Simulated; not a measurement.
GdPd3: the effect of starting spin order

Crystal: GdPd3.

```
CELL_PARAMETERS angstrom
4.08000 0.00000 0.00000
0.00000 4.08000 0.00000
0.00000 0.00000 4.08000
ATOMIC_POSITIONS crystal
Gd 0.00000 0.00000 0.00000
Pd 0.50000 0.50000 0.00000
Pd 0.50000 0.00000 0.50000
Pd 0.00000 0.50000 0.50000
```

Alike in all runs:

```yaml
Program: an electronic-structure code
Task: single point
Functional: PBE
Potentials_or_basis: built-in PAW
Cutoff: "420 eV (not typed: the program's choice for these potentials)"
k_mesh: 7 × 7 × 7
Occupations: fermi-dirac, width 0.05 eV
```

```csv
starting spin order,spin,starting moments,energy over the lowest run (meV/atom),pressure (GPa),final net moment (μB),final largest site moment (μB)
spin off,no spin polarisation,-,?,?,?,?
fm,"collinear spin, ferromagnetic start","[7.0, 0.0, 0.0, 0.0] μB",0.0,6.8,7.04,6.92
random,"collinear spin, random start","[2.1, 0.0, 0.0, 0.0] μB",0.0,6.8,7.04,6.92
```

Task: What does the run with starting spin order spin off give?

Result: Energy over the lowest run 1992.8 meV/atom; pressure 5.2 GPa; final net moment 0.00 μB; final largest site moment 0.00 μB.

Timing: 3 timed runs behind this (PBE single point; inputs of 4 atoms) took 3.7 to 7.1 s of wall time each, on 2 threads of Arm Neoverse V2. Launch command: `dft run input.yaml --threads 2 --pin off --max-ram 5632MiB --backend cpu --events-out ev --progress --plain --runs-dir out`. The hosts were shared with other jobs. The program was a development build.
